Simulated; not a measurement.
# NiTe2 (P-3m1): one cell, many starting occupations (series 2), part 2 of 2

Task: map the metastable states of NiTe2 (P-3m1) by varying the start. Cell and atoms stay fixed.

DFT PBE without U, plane waves, PAW. The steps go on from the part before.

## 5. Random orbitals: fully mixed, one electron more

The COD entry's cell or inner coordinates are ideal or old and differ from later refinements, so a difference from it is no clean test against experiment.

Input file input.yaml:

```yaml
crystal:
  lattice:
    - [3.86099755, 0.0, 0.0]
    - [-1.93049878, 3.34372196, 0.0]
    - [0.0, 0.0, 10.59399814]
  atoms:
    - { symbol: Ni, position: [0.0, 0.0, 0.0], spin: 3.0 }
    - { symbol: Te, position: [0.3333333333, 0.6666666667, 0.125] }
    - { symbol: Te, position: [0.6666666667, 0.3333333333, 0.375] }
    - { symbol: Ni, position: [0.0, 0.0, 0.5], spin: -3.0 }
    - { symbol: Te, position: [0.3333333333, 0.6666666667, 0.625] }
    - { symbol: Te, position: [0.6666666667, 0.3333333333, 0.875] }
basis:
  ecutwfc: 420
  ecutrho_ratio: 4
kpoints:
  mp_grid: { grid: [6, 6, 2] }
hamiltonian:
  xc: pbe
  hubbard:
    sites:
      - { site: 0, l: d, u_eff: 0.0, starting_ns: [{ spin: up, occupation_matrix: s0up }, { spin: down, occupation_matrix: s0down }] }
      - { site: 3, l: d, u_eff: 0.0, starting_ns: [{ spin: up, occupation_matrix: s3up }, { spin: down, occupation_matrix: s3down }] }
    occupation_matrices:
      s0up:
        matrix:
          - [0.97, 0.0, 0.0, 0.0, 0.0]
          - [0.0, 0.97, 0.0, 0.0, 0.0]
          - [0.0, 0.0, 0.97, 0.0, 0.0]
          - [0.0, 0.0, 0.0, 0.97, 0.0]
          - [0.0, 0.0, 0.0, 0.0, 0.97]
      s0down:
        matrix:
          - [0.43001, -0.04653, -0.32494, -0.03019, -0.33577]
          - [-0.04653, 0.02853, -0.00303, 0.00084, 0.07651]
          - [-0.32494, -0.00303, 0.76801, 0.05572, -0.20589]
          - [-0.03019, 0.00084, 0.05572, 0.02428, -0.00588]
          - [-0.33577, 0.07651, -0.20589, -0.00588, 0.74917]
      s3up:
        matrix:
          - [0.43001, -0.04653, -0.32494, -0.03019, -0.33577]
          - [-0.04653, 0.02853, -0.00303, 0.00084, 0.07651]
          - [-0.32494, -0.00303, 0.76801, 0.05572, -0.20589]
          - [-0.03019, 0.00084, 0.05572, 0.02428, -0.00588]
          - [-0.33577, 0.07651, -0.20589, -0.00588, 0.74917]
      s3down:
        matrix:
          - [0.97, 0.0, 0.0, 0.0, 0.0]
          - [0.0, 0.97, 0.0, 0.0, 0.0]
          - [0.0, 0.0, 0.97, 0.0, 0.0]
          - [0.0, 0.0, 0.0, 0.97, 0.0]
          - [0.0, 0.0, 0.0, 0.0, 0.97]
    ns_hold: { iters: 12 }
scf:
  occupations: { method: gaussian, width: 0.05 }
  lower_state_search: "off"
  max_iter: 150
output:
  forces: true
  stress: true
  eigenvalues: true
  populations: true
  hubbard: { sites: [{ site: 0, l: d }, { site: 3, l: d }] }
magnetization:
  spin_polarized: true
```

The typed matrices put 0.97 on the chosen orbitals and 0.02 on the others, and are held for 12 cycles.

Run with:

```bash
$ dft run input.yaml --threads 4 --pin off --max-ram 6144MiB --backend cpu --events-out ev --progress --plain --runs-dir out
```

The log of the run, shortened:

```text
Warning: crystal.symmetry: narrowed to the stabiliser of the occupation matrices — unitary ops 12 → 2, anti-unitary 12 → 2; lowered by the specified shells (site 0, l: d), (site 3, l: d); largest admitted image defect 4.4e-16, smallest excluded 5.5e-1 — at a splitting's scale: the group [...]
Warning: RAYON_NUM_THREADS=4 ignored (pool sized by the plan → 4); use --threads N
Ni: projections on atomic orbitals take those of the free atom [Ne] 3s2 3p6 3d8 4s2, of charge +0.00 (hamiltonian.pseudopotentials.projection_atoms); the dataset's partial waves leave at most 1.6e-6 of an orbital's norm unspanned inside its sphere
Te: projections on atomic orbitals take those of the free atom [Kr] 4d10 5s2 5p4, of charge +0.00 (hamiltonian.pseudopotentials.projection_atoms); the dataset's partial waves leave at most 7.8e-6 of an orbital's norm unspanned inside its sphere
[...]
Pseudopotentials: kind: paw
Pseudopotential: Ni, paw, valence charge 18, recommended cutoff 420 eV (normal), Ni.paw
Pseudopotential: Te, paw, valence charge 16, recommended cutoff 420 eV (normal), Te.paw
Functional definition: PBE
[...]
Crystal: 6 atoms, lattice volume = 136.770 Å³
Basis set: ecut = 420 eV, 2687 PW (Γ), exchange–correlation on 54×54×144 points (8 copies of the dense FFT grid, shifted against one another)
[...]
WARN: the starting moments were not kept: the SCF closed with an absolute magnetisation of 5.3e-6 μB, where they sum to 6 μB in size (2 sites). That is at most 0.1 of that sum. Measured as dr2_m measures the in/out step, that magnetisation stands 2.2e-12 eV from none, at or under the [...]
WARN: hamiltonian.hubbard: on 2 of 4 specified blocks the occupation matrix of this SCF's result fails the test of the specified filling. At site 0 ↓ (sites count from 0 in the list of atoms of the cell that this SCF solves) the least filled combination of the orbitals specified full has [...]
     0     Ni     17.5807    -0.0000
     1     Te     16.0543    -0.0000
     2     Te     16.0543     0.0000
     3     Ni     17.5807     0.0000
     4     Te     16.0543     0.0000
     5     Te     16.0543    -0.0000
  spilling = 0.006212 (of n_electrons = 100.000000)
--- Occupation matrices: 2 shells (run DFT+U table (all-electron-ortho-atomic); ε = 2.00e-2, provisional) ---
  Ni0 d_3D: site group D3d (-3m)
  Ni0 d_3D up     Tr n = 4.4309  λ = 0.771 0.771 0.961 0.964 0.964  [2× xz 0.33 Eg(1.00) | 3× z2 0.33 Eg(0.67)]
  Ni0 d_3D dn     Tr n = 4.4309  λ = 0.771 0.771 0.961 0.964 0.964  [2× yz 0.33 Eg(1.00) | 3× z2 0.33 Eg(0.67)]
  specified occupation → Ni0 d_3D up: matrix, ‖Δ‖_F = 0.2821, Tr Δ = +0.4191, displaced = 0.2096, d_λ = 0.2821; orbital distance = 0.0000
  specified occupation → Ni0 d_3D dn: matrix, ‖Δ‖_F = 1.5342, Tr Δ = -2.4309, displaced = 1.4240, d_λ = 1.4186; orbital distance = 1.3760
  Ni3 d_3D: site group D3d (-3m)
  Ni3 d_3D up     Tr n = 4.4309  λ = 0.771 0.771 0.961 0.964 0.964  [2× yz 0.33 Eg(1.00) | 3× z2 0.33 Eg(0.67)]
  Ni3 d_3D dn     Tr n = 4.4309  λ = 0.771 0.771 0.961 0.964 0.964  [2× xz 0.33 Eg(1.00) | 3× z2 0.33 Eg(0.67)]
  specified occupation → Ni3 d_3D up: matrix, ‖Δ‖_F = 1.5342, Tr Δ = -2.4309, displaced = 1.4240, d_λ = 1.4186; orbital distance = 1.3760
  specified occupation → Ni3 d_3D dn: matrix, ‖Δ‖_F = 0.2821, Tr Δ = +0.4191, displaced = 0.2096, d_λ = 0.2821; orbital distance = 0.0000
  Tr n, λ and their labels are of the run-group-symmetrised matrices; stabiliser: 48 of 48 elements of G0×{1,Θ} (closed), max defect 8.2e-7 at τ = 4.2e-3
```

Run time: 20 s. Hardware: 4 threads of Arm Neoverse V1, shared host; peak memory 0.95 GiB.

End state: no gap, pressure 0.8 GPa, no moment over 0.05 μB in any sphere, largest force component 0.10 eV/Å, 2 symmetry operations imposed. The program reports that the typed filling wasn't kept.

How the shells are filled (orbitals counted by the eigenvalues of the occupation matrices):

| shell | channel | electrons | over 0.8 | 0.2 to 0.8 | under 0.2 |
| --- | --- | --- | --- | --- | --- |
| Ni 3d (atom 1) | up | 4.43 | 3 | 2 | 0 |
| Ni 3d (atom 1) | down | 4.43 | 3 | 2 | 0 |

## 6. Random orbitals: drawn by pairs, first filling

Changes to input.yaml since step 5:

```diff
@@ -6,6 +6,6 @@
   atoms:
-    - { symbol: Ni, position: [0.0, 0.0, 0.0], spin: 3.0 }
+    - { symbol: Ni, position: [0.0, 0.0, 0.0], spin: 4.0 }
     - { symbol: Te, position: [0.3333333333, 0.6666666667, 0.125] }
     - { symbol: Te, position: [0.6666666667, 0.3333333333, 0.375] }
-    - { symbol: Ni, position: [0.0, 0.0, 0.5], spin: -3.0 }
+    - { symbol: Ni, position: [0.0, 0.0, 0.5], spin: -4.0 }
     - { symbol: Te, position: [0.3333333333, 0.6666666667, 0.625] }
@@ -33,14 +33,14 @@
         matrix:
-          - [0.43001, -0.04653, -0.32494, -0.03019, -0.33577]
-          - [-0.04653, 0.02853, -0.00303, 0.00084, 0.07651]
-          - [-0.32494, -0.00303, 0.76801, 0.05572, -0.20589]
-          - [-0.03019, 0.00084, 0.05572, 0.02428, -0.00588]
-          - [-0.33577, 0.07651, -0.20589, -0.00588, 0.74917]
+          - [0.97, 0.0, 0.0, 0.0, 0.0]
+          - [0.0, 0.02, 0.0, 0.0, 0.0]
+          - [0.0, 0.0, 0.02, 0.0, 0.0]
+          - [0.0, 0.0, 0.0, 0.02, 0.0]
+          - [0.0, 0.0, 0.0, 0.0, 0.02]
       s3up:
         matrix:
-          - [0.43001, -0.04653, -0.32494, -0.03019, -0.33577]
-          - [-0.04653, 0.02853, -0.00303, 0.00084, 0.07651]
-          - [-0.32494, -0.00303, 0.76801, 0.05572, -0.20589]
-          - [-0.03019, 0.00084, 0.05572, 0.02428, -0.00588]
-          - [-0.33577, 0.07651, -0.20589, -0.00588, 0.74917]
+          - [0.97, 0.0, 0.0, 0.0, 0.0]
+          - [0.0, 0.02, 0.0, 0.0, 0.0]
+          - [0.0, 0.0, 0.02, 0.0, 0.0]
+          - [0.0, 0.0, 0.0, 0.02, 0.0]
+          - [0.0, 0.0, 0.0, 0.0, 0.02]
       s3down:
```

The typed matrices put 0.97 on the chosen orbitals and 0.02 on the others, and are held for 12 cycles.

Run with:

```bash
$ dft run input.yaml --threads 4 --pin off --max-ram 6144MiB --backend cpu --events-out ev --progress --plain --runs-dir out
```

The log of the run, shortened:

```text
Warning: RAYON_NUM_THREADS=4 ignored (pool sized by the plan → 4); use --threads N
Ni: projections on atomic orbitals take those of the free atom [Ne] 3s2 3p6 3d8 4s2, of charge +0.00 (hamiltonian.pseudopotentials.projection_atoms); the dataset's partial waves leave at most 1.6e-6 of an orbital's norm unspanned inside its sphere
Te: projections on atomic orbitals take those of the free atom [Kr] 4d10 5s2 5p4, of charge +0.00 (hamiltonian.pseudopotentials.projection_atoms); the dataset's partial waves leave at most 7.8e-6 of an orbital's norm unspanned inside its sphere
[...]
Pseudopotentials: kind: paw
Pseudopotential: Ni, paw, valence charge 18, recommended cutoff 420 eV (normal), Ni.paw
Pseudopotential: Te, paw, valence charge 16, recommended cutoff 420 eV (normal), Te.paw
Functional definition: PBE
[...]
Crystal: 6 atoms, lattice volume = 136.770 Å³
Basis set: ecut = 420 eV, 2687 PW (Γ), exchange–correlation on 54×54×144 points (8 copies of the dense FFT grid, shifted against one another)
Bands: 65, of which v1, the nominal top of the filled ones, is band 50 counted from 1 (49 counted from 0)
Symmetry: 12 space group operations
[...]
WARN: the starting moments were not kept: the SCF closed with an absolute magnetisation of 5.2e-6 μB, where they sum to 8 μB in size (2 sites). That is at most 0.1 of that sum. Measured as dr2_m measures the in/out step, that magnetisation stands 2.8e-11 eV from none, at or under the [...]
WARN: hamiltonian.hubbard: on 2 of 4 specified blocks the occupation matrix of this SCF's result fails the test of the specified filling. At site 0 ↓ (sites count from 0 in the list of atoms of the cell that this SCF solves) the least filled combination of the orbitals specified full has [...]
     4     Te     16.0543     0.0000
     5     Te     16.0543    -0.0000
  spilling = 0.006212 (of n_electrons = 100.000000)
--- Occupation matrices: 2 shells (run DFT+U table (all-electron-ortho-atomic); ε = 2.00e-2, provisional) ---
  Ni0 d_3D: site group D3d (-3m)
  Ni0 d_3D up     Tr n = 4.4309  λ = 0.771 0.771 0.961 0.964 0.964  [2× xz 0.33 Eg(1.00) | 3× z2 0.33 Eg(0.67)]
  Ni0 d_3D dn     Tr n = 4.4309  λ = 0.771 0.771 0.961 0.964 0.964  [2× xz 0.33 Eg(1.00) | 3× z2 0.33 Eg(0.67)]
  specified occupation → Ni0 d_3D up: matrix, ‖Δ‖_F = 0.2821, Tr Δ = +0.4191, displaced = 0.2096, d_λ = 0.2821; orbital distance = 0.0000
  specified occupation → Ni0 d_3D dn: matrix, ‖Δ‖_F = 1.7061, Tr Δ = -3.3809, displaced = 1.6996, d_λ = 1.7041; orbital distance = 0.8165
  Ni3 d_3D: site group D3d (-3m)
  Ni3 d_3D up     Tr n = 4.4309  λ = 0.771 0.771 0.961 0.964 0.964  [2× xz 0.33 Eg(1.00) | 3× z2 0.33 Eg(0.67)]
  Ni3 d_3D dn     Tr n = 4.4309  λ = 0.771 0.771 0.961 0.964 0.964  [2× xz 0.33 Eg(1.00) | 3× z2 0.33 Eg(0.67)]
  specified occupation → Ni3 d_3D up: matrix, ‖Δ‖_F = 1.7061, Tr Δ = -3.3809, displaced = 1.6996, d_λ = 1.7041; orbital distance = 0.8165
  specified occupation → Ni3 d_3D dn: matrix, ‖Δ‖_F = 0.2821, Tr Δ = +0.4191, displaced = 0.2096, d_λ = 0.2821; orbital distance = 0.0000
  Tr n, λ and their labels are of the run-group-symmetrised matrices; stabiliser: 48 of 48 elements of G0×{1,Θ} (closed), max defect 1.3e-6 at τ = 4.2e-3
```

It took 7.3 s on 4 threads of Arm Neoverse V1, shared host; peak memory 0.68 GiB.

Result: no gap, pressure 0.8 GPa, no moment over 0.05 μB in any sphere, largest force component 0.10 eV/Å, 12 symmetry operations imposed. The program reports that the typed filling wasn't kept.

The shells' filling, with natural orbitals sorted by occupation:

| shell | channel | electrons | over 0.8 | 0.2 to 0.8 | under 0.2 |
| --- | --- | --- | --- | --- | --- |
| Ni 3d (atom 1) | up | 4.43 | 3 | 2 | 0 |
| Ni 3d (atom 1) | down | 4.43 | 3 | 2 | 0 |

## 7. All runs side by side

The summary covers parts 1 to 2.

Energies count from the lowest free state and have the smearing extrapolated to zero.

| start | energy (meV/atom) | gap (eV) | pressure (GPa) | largest moment (μB) | SCF cycles | time |
| --- | --- | --- | --- | --- | --- | --- |
| random orbitals: drawn by pairs, first filling (earlier series) | 0.0 | metal | 0.8 | 0.00 | 38 | 41 s |
| random orbitals: single harmonics, second filling | 0.0 | metal | 0.8 | 0.00 | 28 | 13 s |
| random orbitals: fully mixed, first filling | 0.0 | metal | 0.8 | 0.00 | 38 | 43 s |
| random orbitals: single harmonics, first filling | 0.0 | metal | 0.8 | 0.00 | 38 | 28 s |
| random orbitals: fully mixed, one electron more | 0.0 | metal | 0.8 | 0.00 | 28 | 20 s |
| random orbitals: drawn by pairs, first filling | 0.0 | metal | 0.8 | 0.00 | 28 | 7.3 s |

The 6 free runs end within about 1 meV/atom of each other. The lowest state found need not be the ground state, and the geometry wasn't relaxed for any of them.
